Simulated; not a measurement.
**SrH4N2: field gradients at two levels of theory**

Cell: a computed structure from the Materials Project (it need not be an observed phase).

```cif
data_SrH4N2
_symmetry_space_group_name_H-M 'I4_1/amd:1'
_symmetry_Int_Tables_number 141
_cell_length_a 5.4675
_cell_length_b 5.4675
_cell_length_c 10.9956
_cell_angle_alpha 90.000
_cell_angle_beta 90.000
_cell_angle_gamma 90.000
loop_
_atom_site_label
_atom_site_type_symbol
_atom_site_symmetry_multiplicity
_atom_site_Wyckoff_symbol
_atom_site_fract_x
_atom_site_fract_y
_atom_site_fract_z
Sr Sr 4 a 0.0000 0.5000 0.2500
H H 16 h 0.1471 0.5000 0.9541
N N 8 e 0.0000 0.5000 0.4881
```

One atom of each set is listed; the run and its k-mesh use a cell of 14 atoms with edges of 6.72, 6.72, 6.72 Å.

First run. The numbers come from a DFT calculation (PBE, plane waves and PAW, scalar-relativistic, 420 eV cutoff, Γ-centred 7×7×7 k-points, Fermi–Dirac smearing 0.02 eV).

```
site  V_zz (10²¹ V/m²)     η
  Sr             -3.92  0.00
   H              3.79  0.09
   N             -7.27  0.82
```

Second run. The same atoms and settings, except that spin–orbit coupling is included (fully relativistic PAW files).

Problem. What does the second run give?

Solution. 

```
site   V_zz     η  change of V_zz
  Sr  -3.92  0.00            0.00
   H   3.79  0.09            0.00
   N  -7.27  0.82            0.00
```

No V_zz moves by more than 0.01.

Run times: of two timed runs behind this (inputs of 14 atoms), the shorter needed 20 s of wall time and the longer 2.4 min, on one thread of Arm Neoverse V1. Launch command: `dft run input.yaml --threads 1 --pin off --max-ram 2560MiB --backend cpu --events-out ev --progress --plain --runs-dir out`. The hosts were shared, so the times are rough. The program was a development build.
